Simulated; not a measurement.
## TiP: equation of state with r2SCAN

TiP:

```
CELL_PARAMETERS angstrom
4.23391 0.00000 0.00000
-2.11696 3.66667 0.00000
0.00000 0.00000 4.87092
ATOMIC_POSITIONS crystal
Ti 0.33333 0.66667 0.25000
Ti 0.66667 0.33333 0.75000
P 0.66667 0.33333 0.25000
P 0.33333 0.66667 0.75000
```

The cell comes from a database or a generator and needn't be the stable form of this composition.

- Program: an electronic-structure code
- Task: equation of state
- Functional: r2SCAN
- Potentials or basis: built-in PAW
- Cutoff: 500 eV
- Density cutoff: 2000 eV
- k mesh: 7 × 7 × 6
- Occupations: fermi-dirac, width 0.05 eV
- Spin: no spin polarisation

The equilibrium volume is 18.77 Å³/atom, the bulk modulus at fixed shape and positions is 111 GPa and the pressure derivative of the bulk modulus is 3.9.

Energy against volume, from the lowest point:
```csv
volume (Å³/atom),energy (meV/atom)
17.770,20.12
18.148,7.37
18.526,0.86
18.905,0.00
19.283,4.25
19.661,13.14
20.039,26.22
```

All runs of the series together: 43 s on 2 threads of Intel(R) Xeon(R) Platinum 8259CL CPU @ 2.50GHz (Skylake/Cascade Lake) (shared host).

Caveat: the cell was scaled at fixed shape and fractional positions, which overstates the stiffness of a crystal with free parameters, most of all of layers and chains; the PAW data sets were made with another functional, which shifts forces and pressure a little.
